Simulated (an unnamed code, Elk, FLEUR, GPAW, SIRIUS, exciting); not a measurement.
# Sb: 6 runs at one level of theory

```xyz
1
Lattice="-1.8713 1.8713 1.8713 1.8713 -1.8713 1.8713 1.8713 1.8713 -1.8713" Properties=species:S:1:pos:R:3 pbc="T T T"
Sb    0.0000    0.0000    0.0000
```

This isn't the form of Sb at room conditions, which is rhombohedral.

Alike in all runs: task equation of state; functional PBEsol; k mesh 10 × 10 × 10; occupations fermi-dirac, width 0.05 eV; no spin polarisation; no spin-orbit coupling.

```
                                                         program and potentials  plane-wave cutoff (eV)  notes  equilibrium volume (Å³/atom)  bulk modulus (GPa)
                 SIRIUS, PseudoDojo 0.4.1 PBEsol standard (scalar relativistic)                    1102      -                         26.25                67.7
                                unnamed, all-electron LAPW, scalar-relativistic                       -      -                         26.21                67.4
exciting, all-electron LAPW+lo, shipped species files, valence relativity iora*                       -      -                         26.18                67.8
                              GPAW, PAW data sets generated for this functional                     600      -                         26.08                67.3
                                          Elk, all-electron APW+lo, large basis                       -      -                         26.22                67.4
                                                     FLEUR, all-electron, FLAPW                       -      -                         26.22                67.4
```

The equilibrium volume spans 26.08 (GPAW, PAW data sets generated for this functional) to 26.25 Å³/atom (SIRIUS, PseudoDojo 0.4.1 PBEsol standard (scalar relativistic)), with all-electron results at 26.18 to 26.22. The bulk modulus spans 67.3 (GPAW, PAW data sets generated for this functional) to 67.8 GPa (exciting, all-electron LAPW+lo, shipped species files, valence relativity iora*), with all-electron results at 67.4 to 67.8.

The functional is the same throughout but for its coding, so the spread measures potentials, basis and numerics; runs on potential files found faulty are left out.

Wall-clock times, where recorded: PBEsol equation of state in the unnamed code, 24 s on one thread. Each time covers all that its run computed. The hosts were shared, and the unnamed code was a development build.
